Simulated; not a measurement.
Input and command of a calculation (plane waves; scalar-relativistic PAW potentials unless the input names others):

```yaml
crystal:
  lattice:
    - [-8.4050723877, -8.4050723877, 0.0]
    - [0.0, -8.4050723877, 8.4050723877]
    - [-8.4050723877, 0.0, 8.4050723877]
  atoms:
    - { symbol: Ga, position: [0.6666666667, 0.0, 0.0], spin: 2.0 }
    - { symbol: Ga, position: [0.3333333333, 0.0, 0.0] }
    - { symbol: Ga, position: [0.0, 0.0, 0.0] }
    - { symbol: Ga, position: [0.6666666667, 0.3333333333, 0.0] }
    - { symbol: Ga, position: [0.3333333333, 0.3333333333, 0.0] }
    - { symbol: Ga, position: [0.0, 0.3333333333, 0.0] }
    - { symbol: Ga, position: [0.6666666667, 0.6666666667, 0.0] }
    - { symbol: Ga, position: [0.3333333333, 0.6666666667, 0.0] }
    - { symbol: Ga, position: [0.0, 0.6666666667, 0.0] }
    - { symbol: Ga, position: [0.6666666667, 0.0, 0.3333333333] }
    - { symbol: Ga, position: [0.3333333333, 0.0, 0.3333333333] }
    - { symbol: Ga, position: [0.0, 0.0, 0.3333333333] }
    - { symbol: Ga, position: [0.6666666667, 0.3333333333, 0.3333333333] }
    - { symbol: Ga, position: [0.3333333333, 0.3333333333, 0.3333333333] }
    - { symbol: Ga, position: [0.0, 0.3333333333, 0.3333333333] }
    - { symbol: Ga, position: [0.6666666667, 0.6666666667, 0.3333333333] }
    - { symbol: Ga, position: [0.3333333333, 0.6666666667, 0.3333333333] }
    - { symbol: Ga, position: [1.0, 0.6666666667, 0.3333333333] }
    - { symbol: Ga, position: [0.6666666667, 0.0, 0.6666666667] }
    - { symbol: Ga, position: [0.3333333333, 0.0, 0.6666666667] }
    - { symbol: Ga, position: [0.0, 0.0, 0.6666666667] }
    - { symbol: Ga, position: [0.6666666667, 0.3333333333, 0.6666666667] }
    - { symbol: Ga, position: [0.3333333333, 0.3333333333, 0.6666666667] }
    - { symbol: Ga, position: [1.0, 0.3333333333, 0.6666666667] }
    - { symbol: Ga, position: [0.6666666667, 0.6666666667, 0.6666666667] }
    - { symbol: Ga, position: [0.3333333333, 0.6666666667, 0.6666666667] }
    - { symbol: Ga, position: [0.0, 0.6666666667, 0.6666666667] }
    - { symbol: As, position: [0.9166666667, 0.25, 0.25] }
    - { symbol: As, position: [0.5833333333, 0.25, 0.25] }
    - { symbol: As, position: [0.25, 0.25, 0.25] }
    - { symbol: As, position: [0.9166666667, 0.5833333333, 0.25] }
    - { symbol: As, position: [0.5833333333, 0.5833333333, 0.25] }
    - { symbol: As, position: [0.25, 0.5833333333, 0.25] }
    - { symbol: As, position: [0.9166666667, 0.9166666667, 0.25] }
    - { symbol: As, position: [0.5833333333, 0.9166666667, 0.25] }
    - { symbol: As, position: [0.25, 0.9166666667, 0.25] }
    - { symbol: As, position: [0.9166666667, 0.25, 0.5833333333] }
    - { symbol: As, position: [0.5833333333, 0.25, 0.5833333333] }
    - { symbol: As, position: [0.25, 0.25, 0.5833333333] }
    - { symbol: As, position: [0.9166666667, 0.5833333333, 0.5833333333] }
    - { symbol: As, position: [0.5833333333, 0.5833333333, 0.5833333333] }
    - { symbol: As, position: [0.25, 0.5833333333, 0.5833333333] }
    - { symbol: As, position: [0.9166666667, 0.9166666667, 0.5833333333] }
    - { symbol: As, position: [0.5833333333, 0.9166666667, 0.5833333333] }
    - { symbol: As, position: [0.25, 0.9166666667, 0.5833333333] }
    - { symbol: As, position: [0.9166666667, 0.25, 0.9166666667] }
    - { symbol: As, position: [0.5833333333, 0.25, 0.9166666667] }
    - { symbol: As, position: [0.25, 0.25, 0.9166666667] }
    - { symbol: As, position: [0.9166666667, 0.5833333333, 0.9166666667] }
    - { symbol: As, position: [0.5833333333, 0.5833333333, 0.9166666667] }
    - { symbol: As, position: [0.25, 0.5833333333, 0.9166666667] }
    - { symbol: As, position: [0.9166666667, 0.9166666667, 0.9166666667] }
    - { symbol: As, position: [0.5833333333, 0.9166666667, 0.9166666667] }
    - { symbol: As, position: [0.25, 0.9166666667, 0.9166666667] }
basis:
  ecutwfc: 420
  xc_grid: 2
kpoints:
  mp_grid: { grid: [2, 2, 2], shift: [0.0, 0.0, 0.0] }
hamiltonian:
  xc: lda
scf:
  occupations: { method: gaussian, width: 0.02 }
  max_iter: 75
output:
  forces: true
  eigenvalues: true
  stress: true
```

```bash
dft run input.yaml --threads 8 --pin off --max-ram 20480MiB --backend cpu --events-out ev --progress --plain --runs-dir out
```

Task: What will the program do with this input?

Result: The program refuses it, because of a moment without spin polarisation (crystal.atoms[0].spin: not typed → 2.0). Without that key it is accepted.

Abridged log:
```
Error: inconsistent input (magnetization.spin_polarized): false but per-atom `spin:`, `per_species`, `initial_magnetization`, `magnetic_field`, or `spin_locking` is set
```